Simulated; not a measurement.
# Li2O with fluorine replacing O: do the settings matter for the field gradients?

This input was run with an electronic-structure code:

```yaml
crystal:
  lattice:
    - [0.0, 4.61, 4.61]
    - [4.61, 0.0, 4.61]
    - [4.61, 4.61, 0.0]
  atoms:
    - { symbol: Li, position: [0.125, 0.125, 0.125] }
    - { symbol: Li, position: [0.125, 0.125, 0.625] }
    - { symbol: Li, position: [0.125, 0.625, 0.125] }
    - { symbol: Li, position: [0.125, 0.625, 0.625] }
    - { symbol: Li, position: [0.625, 0.125, 0.125] }
    - { symbol: Li, position: [0.625, 0.125, 0.625] }
    - { symbol: Li, position: [0.625, 0.625, 0.125] }
    - { symbol: Li, position: [0.625, 0.625, 0.625] }
    - { symbol: Li, position: [0.375, 0.375, 0.375] }
    - { symbol: Li, position: [0.375, 0.375, 0.875] }
    - { symbol: Li, position: [0.375, 0.875, 0.375] }
    - { symbol: Li, position: [0.375, 0.875, 0.875] }
    - { symbol: Li, position: [0.875, 0.375, 0.375] }
    - { symbol: Li, position: [0.875, 0.375, 0.875] }
    - { symbol: Li, position: [0.875, 0.875, 0.375] }
    - { symbol: Li, position: [0.875, 0.875, 0.875] }
    - { symbol: F, position: [0.0, 0.0, 0.0] }
    - { symbol: O, position: [0.0, 0.0, 0.5] }
    - { symbol: O, position: [0.0, 0.5, 0.0] }
    - { symbol: O, position: [0.0, 0.5, 0.5] }
    - { symbol: O, position: [0.5, 0.0, 0.0] }
    - { symbol: O, position: [0.5, 0.0, 0.5] }
    - { symbol: O, position: [0.5, 0.5, 0.0] }
    - { symbol: O, position: [0.5, 0.5, 0.5] }
total_charge: 1
kpoints:
  mp_grid: { grid: [4, 4, 4] }
scf:
  occupations: { method: cold, width: 0.1 }
hamiltonian:
  xc: pbe
  pseudopotentials: { kind: paw }
output:
  forces: true
  stress: true
  populations: true
  efg:
    quadrupole_moments_barn: { Li: -0.0401, O: -0.02558 }
    contact_densities: true
```

```sh
dft run input.yaml --threads 1 --pin off --max-ram 3072MiB --backend cpu --events-out ev --progress --plain --runs-dir out
```

It converged. Of its output the block on the nuclei alone is shown, without the SCF iterations, energies, forces and stress (one atom of each set):

```
--- PAW observables at the nuclei: V_zz in 10²¹ V/m², potentials from the cell's mean, atoms counted from 1 ---
  atom   1  Li V_zz =    +0.270857   η = 0.0000   by run symmetry: allowed   C_q = -0.2626 MHz
            electrostatic potential = -166.540884 V   contact ρ = 94.646382 e/Å³
  atom   4  Li V_zz =    -0.032457   η = 0.0000   by run symmetry: allowed   C_q = +0.0315 MHz
            electrostatic potential = -167.819454 V   contact ρ = 94.697680 e/Å³
  atom  17  F  V_zz =    -0.000000   η = 0.0000   by run symmetry: forbidden
            electrostatic potential = -731.896217 V   contact ρ = 3125.640222 e/Å³
  atom  18  O  V_zz =    +1.876488   η = 0.0376   by run symmetry: allowed   C_q = -1.1606 MHz
            electrostatic potential = -619.523251 V   contact ρ = 2155.159169 e/Å³
  atom  24  O  V_zz =    +0.000000   η = 0.0000   by run symmetry: forbidden   C_q = -0.0000 MHz
            electrostatic potential = -620.039360 V   contact ρ = 2155.204994 e/Å³
```

Question: Can these gradients be trusted, and how do they compare with a run on standard settings?

Answer: They agree with the standard run. Against the standard input the change is `scf.occupations.method`: fermi_dirac → cold; `scf.occupations.width`: 0.01 → 0.1. A site carries the number of its first atom; V_zz in 10²¹ V/m².

```csv
site,atom,V_zz standard,η standard,V_zz here,η here
Li1,1,0.27,0.00,0.27,0.00
Li4,4,-0.032,0.00,-0.032,0.00
F,17,0.00,–,0.00,–
O18,18,1.88,0.04,1.88,0.04
```

All printed values agree. Other sites without a gradient aren't listed. The gap of 4.0 eV is far wider than the smearing, so the levels stay full or empty whatever the smearing's form; with a small gap this would fail. SCF iterations: 7 and 8.

On the reference run: The defect repeats with the cell of 24 atoms, so it feels its images: sites between two images don't show the values beside a lone defect, and zeros or small values of η there can come from the images' arrangement. A uniform background compensates the cell's charge. With these PAW files V_zz is typically within 2 to 3 % of all-electron values, but misses above 10 % occur on Li. The cell keeps the host's lattice, where the PBE pressure is 9 GPa (in a charged cell this depends on the convention for the mean potential). The neighbours have not yet relaxed around the defect (largest force 1.2 eV/Å), so a real crystal will differ.

Timing: of two timed runs behind this (inputs of 24 atoms), the shorter took 9.5 s of wall time and the longer 10 s, on one thread of Arm Neoverse V2. The machines were shared, and the program was a development build.
